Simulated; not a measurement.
# HfRu: do energies and stresses tell the same story?

All numbers below come from DFT r2SCAN, scalar-relativistic, plane waves, PAW.

Settings: cutoff 500 eV, Γ-centred mesh 14×14×14 on the computed 2-atom cell, Gaussian smearing of 0.10 eV; no spin polarisation.

Relaxed cell: Pm-3m, a = 3.231 Å, b = 3.231 Å, c = 3.231 Å, α = 90.00°, β = 90.00°, γ = 90.00°, 2 atoms in the primitive cell. Whether it is the stable form of this composition wasn't checked.

Energies at zero smearing and pressures from the stress tensor, at volumes with shape and atoms relaxed:
```tsv
V (Å³/atom)	E − E(first) (meV/atom)	P (GPa)
14.839	0.00	34.30
15.345	-90.62	23.54
15.851	-150.25	14.48
16.356	-183.47	6.70
16.862	-193.89	-0.02
17.368	-184.51	-5.83
17.874	-158.03	-10.81
18.548	-100.48	-16.34
```

Question: Check P = −dE/dV between neighbouring volumes, and get the bulk modulus from the pressures alone.

Answer: With 1 eV/Å³ = 160.2 GPa:
```csv
middle V (Å³/atom),−ΔE/ΔV (GPa),mean P (GPa)
15.092,28.701,28.917
15.598,18.887,19.009
16.103,10.520,10.592
16.609,3.298,3.342
17.115,-2.969,-2.922
17.621,-8.387,-8.316
18.211,-13.671,-13.572
```

The two differ by 0.22 GPa at most. The mean of two end pressures misses the average over a step by about ΔV² P″/12, up to 0.14 GPa here; with that taken off 0.07 GPa remains. The stress is the derivative of the free energy, not of the energy at zero smearing, and with free energies 0.02 GPa remains. Around V = 16.862 Å³/atom, the two neighbours give B = −V ΔP/ΔV = 16.862 × 12.53 / 1.012 = 208.8 GPa, against B0 = 207.6 GPa from the Birch–Murnaghan fit of the energies.

Spin–orbit coupling is left out, which can shift energies with elements as heavy as these.

Wall times with 2 atoms in the input, where recorded: r2SCAN single point (8 runs), 10 to 36 s each; r2SCAN cell relaxation, 44 s. They ran on one thread of Arm Neoverse V2. Launch command: `dft run input.yaml --threads 1 --pin off --max-ram 2560MiB --backend cpu --events-out ev --progress --plain --runs-dir out`. This isn't a like-for-like benchmark. The hosts were shared with other jobs. The program was a development build.
